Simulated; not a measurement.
A (010) slab of AlBW (Cmcm (No. 63)), 12 planes, outer planes Al (top) and Al (bottom), with 12 atoms (Al4B4W4) in a surface cell of A = 9.944 Å², as cut from the bulk:

```yaml
crystal:
  lattice:
    - [3.10730, 0.00000, 0.00000]
    - [0.00000, 3.20023, 0.00000]
    - [0.00000, 0.00000, 27.52248]
  atoms:
    - { symbol: Al, position: [0.75000, 0.00000, 0.27250] }
    - { symbol: W, position: [0.25000, 0.50000, 0.32797] }
    - { symbol: B, position: [0.75000, 0.00000, 0.35618] }
    - { symbol: B, position: [0.25000, 0.00000, 0.39101] }
    - { symbol: W, position: [0.75000, 0.50000, 0.41922] }
    - { symbol: Al, position: [0.25000, 0.00000, 0.47468] }
    - { symbol: Al, position: [0.75000, 0.50000, 0.52532] }
    - { symbol: W, position: [0.25000, 0.00000, 0.58078] }
    - { symbol: B, position: [0.75000, 0.50000, 0.60899] }
    - { symbol: B, position: [0.25000, 0.50000, 0.64382] }
    - { symbol: W, position: [0.75000, 0.00000, 0.67203] }
    - { symbol: Al, position: [0.25000, 0.50000, 0.72750] }
```

Computed with an electronic-structure code, DFT r2SCAN, scalar-relativistic, plane waves, PAW. Cutoff 500 eV; k points 11×11×1 on the computed 12-atom cell (Γ-centred); Gaussian smearing, width 0.10 eV; no spin polarisation. The cell repeats along c with a dipole correction in the vacuum.

Against the same 12 atoms in the bulk, the slab as cut lies 2.670 eV higher and the relaxed slab 2.648 eV higher.

Task: Work out the surface energy before and after relaxation.

Result: The slab has two faces, so γ = (E_slab − N·E_bulk)/(2A), the mean of both. As cut: 2.670/(2 × 9.944) = 0.1343 eV/Å², and 1 eV/Å² = 16.02 J/m², so γ = 2.15 J/m². Relaxed: 2.648/(2 × 9.944) = 0.1331 eV/Å² = 2.13 J/m². Relaxation recovers 0.8 % of the cost of cutting.

Task: What is the ideal work of this cut, per area?

Result: Griffith's ideal work is 2γ: 4.30 J/m² if the new faces stay rigid, 4.27 J/m² if they relax. Other cuts parallel to this plane can cost less. One thickness was run, 12 planes, so γ can still shift with it.

Wall-clock times, where recorded: r2SCAN single point (2 runs, 6 to 12 atoms), 30 s to 1.7 min each on one thread (processor not recorded); r2SCAN relaxation (12 atoms), 7.8 min on one thread (processor not recorded); r2SCAN cell relaxation (6 atoms), 11 min on one thread of Arm Neoverse N1. Launch command of the longest: `dft run input.yaml --threads 1 --pin off --max-ram 2560MiB --backend cpu --events-out ev --progress --plain --runs-dir out`. Each time covers all that its run computed. Some hosts were shared, so the times are rough. The program was a development build.
